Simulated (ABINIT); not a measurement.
Write the native input for ABINIT 10.8.3 (patched build) that does the following.

```yaml
Task: equation of state
Functional: BP86
Dispersion: D3(BJ)
Potentials_or_basis: JTH PAW PBE v2.0
Cutoff: 408 eV
k_mesh: 12 × 12 × 12
Occupations: fermi-dirac, width 0.05 eV
Spin: no spin polarisation
Fine-grid_cutoff: 816.342 eV
Exchange_and_correlation_inside_the_PAW_spheres: full angular mesh (pawxcdev 0, this build's default; the released program takes 1)
```

Mo:

```
Mo
1.0
    -1.58381    1.58381    1.58381
     1.58381   -1.58381    1.58381
     1.58381    1.58381   -1.58381
Mo
1
Direct
  0.00000 0.00000 0.00000
```

One way to write it, as run:

run.abi

```
ndtset 7
getwfk -1
scalecart1 3*0.9795861087
scalecart2 3*0.9864848297
scalecart3 3*0.9932883884
scalecart4 3*1.0000000000
scalecart5 3*1.0066227096
scalecart6 3*1.0131594038
scalecart7 3*1.0196128224

pp_dirpath "./"
pseudos "Mo.GGA_PBE-JTH.xml"

acell 3*1.0 Angstrom
rprim
    -1.5838089719     1.5838089719     1.5838089719
     1.5838089719    -1.5838089719     1.5838089719
     1.5838089719     1.5838089719    -1.5838089719
ntypat 1
znucl 42
natom 1
typat 1
xred
     0.0000000000     0.0000000000     0.0000000000

ecut 408.170794 eV
pawecutdg 30.0

kptopt 1
ngkpt 12 12 12
nshiftk 1
shiftk 0.0 0.0 0.0

ixc -106132
vdw_xc 7

nband 11
occopt 3
tsmear 0.00183747

nstep 100
tolvrs 1.0e-9

iomode 3
prtwf 1
prtden 0
prteig 0
prtebands 0
enunit 2
```

Potentials or basis: JTH PAW PBE v2.0.

Launch:

```bash
$ abinit run.abi > log 2>&1
```

It gave:

* Equilibrium volume: 14.80 Å³/atom (rough: see the caveat)
* Bulk modulus: 309 GPa (rough)

Caveat: pressures at fixed basis lie under the slope of the energies; the minimum lies near or beyond the end of the volumes run; the PAW data sets were made with another functional, which shifts forces and pressure a little.

It took 63 s on 1 thread of Arm Neoverse N1 (shared host), peak memory 0.12 GiB.
